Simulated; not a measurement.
Runs of the program on K2S. It takes space group Fm-3m (No. 225, cubic). The conventional cell has a = 7.414 Å, b = 7.414 Å, c = 7.414 Å, α = 90.00°, β = 90.00°, γ = 90.00°. K (site symmetry -43m) is surrounded by 4 S at 3.21 Å. S (site symmetry m-3m) has 8 K at 3.21 Å as nearest neighbours. The cell is a database's computed one.

```csv
level,gap on the mesh (eV),pressure (GPa)
LDA,(b),(c)
PBEsol,2.27,-0.6
r2SCAN,2.75,-0.1
PBE,(a),0.4
```

Alike in all rows: task band structure; potentials or basis all-electron LAPW, scalar-relativistic; no spin polarisation; cell as given; k mesh 6 × 6 × 6; cutoff (eV) 119; smearing fermi-dirac 0.05 eV; basis error allowed 0.002 eV/atom.

Question: Fill in the values left out.

Answer: (a) 2.37; (b) 2.10; (c) -1.8.

Timing: 4 timed runs behind this (inputs of 3 atoms) took 4.1 to 6.8 s of wall time each, on 2 threads of Intel Xeon Platinum 8375C (Ice Lake). The hosts were shared, and the program was a development build.
